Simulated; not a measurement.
Hf2H2Pd:

```
Hf Pd H
1.0
    -1.62045    1.62045    6.03092
     1.62045   -1.62045    6.03092
     1.62045    1.62045   -6.03092
Hf Pd H
2 1 2
Direct
  0.35863 0.35863 0.00000
  0.64136 0.64136 0.00000
  0.00000 0.00000 0.00000
  0.25000 0.75000 0.50000
  0.75000 0.25000 0.50000
```

The cell comes from a database or a generator and needn't be the stable form of this composition.

Base run:

- Program: an electronic-structure code
- Functional: r2SCAN
- Potentials or basis: built-in PAW
- Cutoff: 500 eV (not typed: the program's choice for these potentials)
- k mesh: 11 × 11 × 11
- Occupations: fermi-dirac, width 0.05 eV
- Spin: no spin polarisation
- Hubbard terms: Hf d U = 6 eV, Pd d U = 6 eV

Its results: band gap on the k mesh none (metal or under the smearing width); pressure 7.8 GPa; largest force 0.388 eV/Å.

Task: The run is repeated on the same cell with these changes: hubbard terms from Hf d U = 6 eV, Pd d U = 6 eV to Hf d U = 2 eV, Pd d U = 2 eV. What comes out?

Result: Band gap on the k mesh none (metal or under the smearing width); pressure 0.7 GPa; largest force 0.212 eV/Å.

Caveats: spin-orbit coupling is left out, which moves the levels of the heavy elements; U without spin polarisation on a metal has little footing; the PAW data sets come from PBE, with cores solved anew for the run's functional, which leaves a small shift of forces and pressure; the U is typed as a test and isn't derived for this compound.

Time and hardware: of two timed runs behind this (r2SCAN+U band structure; inputs of 5 atoms), the shorter took 93 s of wall time and the longer 1.8 min, on 2 threads of Arm Neoverse N1. Launch command: `dft run input.yaml --threads 2 --pin off --max-ram 5632MiB --backend cpu --events-out ev --progress --plain --runs-dir out`. The hosts were shared, and the program was a development build.
